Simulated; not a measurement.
Crystal: WO3.

```
CELL_PARAMETERS angstrom
5.30310 0.00000 0.00000
0.00000 5.30310 0.00000
0.00000 0.00000 3.93480
ATOMIC_POSITIONS crystal
W 0.00000 0.50000 0.06640
W 0.50000 0.00000 0.93360
O 0.00000 0.50000 0.50600
O 0.50000 0.00000 0.49400
O 0.25000 0.25000 0.00000
O 0.75000 0.25000 0.00000
O 0.75000 0.75000 0.00000
O 0.25000 0.75000 0.00000
```

Base run:

| Quantity | Value |
| --- | --- |
| Program | unnamed code |
| Functional | RPBE |
| Potentials or basis | built-in PAW |
| Cutoff | 420 eV (not typed: the program's choice for these potentials) |
| k mesh | 4 × 4 × 5 |
| Occupations | fermi-dirac, width 0.05 eV |
| Spin | no spin polarisation |

Its results: band gap on the k mesh 0.68 eV, indirect (least direct gap 0.69 eV); pressure 11.1 GPa; largest force 1.057 eV/Å.

Q: The run is repeated on the same cell with these changes: functional from RPBE to PBEsol. What comes out?

A: Band gap on the k mesh 0.57 eV, indirect (least direct gap 0.57 eV); pressure 2.5 GPa; largest force 0.884 eV/Å.

PBEsol binds more tightly than RPBE, so the same cell stands under less pressure.

Caveats: spin-orbit coupling is left out, which moves the levels of the heavy elements; the cell was measured hot, at 1200 K; the PAW data sets come from PBE, with cores solved anew for the run's functional, which leaves a small shift of forces and pressure; forces of over 1 eV/Å show positions far from the minimum, so gaps and moduli don't describe the material at rest (some runs).

Wall time of the runs with 8 atoms in the input: RPBE band structure, 4.5 s; PBEsol band structure, 6.4 s. They ran on 4 threads of Arm Neoverse V2. Launch command: `dft run input.yaml --threads 4 --pin off --max-ram 11264MiB --backend cpu --events-out ev --progress --plain --runs-dir out`. Each time covers all that its run computed. The hosts were shared, so the times are rough. The program was a development build.
